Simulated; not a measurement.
HgPt, DFT, LDA, all-electron LAPW, scalar-relativistic, run on 1 thread of Arm Neoverse V2 on a shared host.

The geometry is COD entry 1523215, unchecked; take it as a test cell. The listed cell was then made from it by scaling, straining or moving an atom.

Command: `dft run input.yaml --threads 1 --pin off --max-ram 3072MiB --backend cpu --events-out ev --progress --plain --runs-dir out`

```yaml
crystal:
  lattice:
    - [2.971, -0.014855, -0.014855]
    - [-0.014855, 2.971, -0.014855]
    - [-0.019125, -0.019125, 3.825]
  atoms:
    - { symbol: Hg, position: [0.0, 0.0, 0.0] }
    - { symbol: Pt, position: [0.5, 0.5, 0.5] }
kpoints:
  mp_grid: { grid: [12, 12, 10] }
  band_path:
    path:
      - [0.0, 0.0, 0.0]
      - [-0.5, 0.5, 0.0]
      - [-0.5, 0.5, 0.5]
      - [0.0, 0.0, 0.5]
      - [0.0, 0.0, 0.0]
      - [-0.5, 0.0, 0.5]
      - [0.0, 0.0, 0.0]
      - [-0.5, 0.0, 0.0]
    npoints: 5
scf:
  occupations: { method: fermi_dirac, width: 0.03 }
hamiltonian:
  xc: lda
  pseudopotentials: { kind: all_electron, lapw: { basis_error: 0.0005 } }
output:
  forces: true
  stress: true
  eigenvalues: true
```

Problem. How large is the problem that the program sets up?

Solution. 398 irreducible k-points, 355 plane waves at Γ, 52 bands.

Problem. Estimate the wall time and the peak memory.

Solution. 3.6 min of wall time for 8 SCF iterations, with a peak of 1.8 GiB. Times on shared machines scatter by tens of per cent.
